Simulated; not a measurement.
A run of the program:

File input.yaml:

```yaml
crystal:
  lattice:
    - [4.098, 0.0, 0.0]
    - [0.0, 4.098, 0.0]
    - [0.0, 0.0, 4.098]
  atoms:
    - { symbol: Au, position: [0.0, 0.0, 0.0] }
    - { symbol: Rb, position: [0.5, 0.5, 0.5] }
kpoints:
  mp_grid: { grid: [7, 7, 7] }
scf:
  occupations: { method: methfessel_paxton, width: 0.2 }
hamiltonian:
  xc: lda
  pseudopotentials: { kind: all_electron, lapw: { basis_error: 0.001 } }
output:
  forces: true
  stress: true
relax:
  f_tol: 0.02
  max_steps: 60
  cell: {}
```

Potentials or basis: all-electron LAPW, scalar-relativistic.

Command:

```console
$ dft run input.yaml --threads 1 --pin off --max-ram 3072MiB --backend cpu --events-out ev --progress --plain --runs-dir out
```

Hardware: 1 thread of Arm Neoverse V1, with other jobs on the host.

Question: Estimate the wall time of this run.

Answer: It took 25 s on 1 thread of Arm Neoverse V1, on a shared host, peak memory 0.28 GiB. Counts: scf iterations 34, plane waves 251, k points 20, bands 35, ion steps 6.
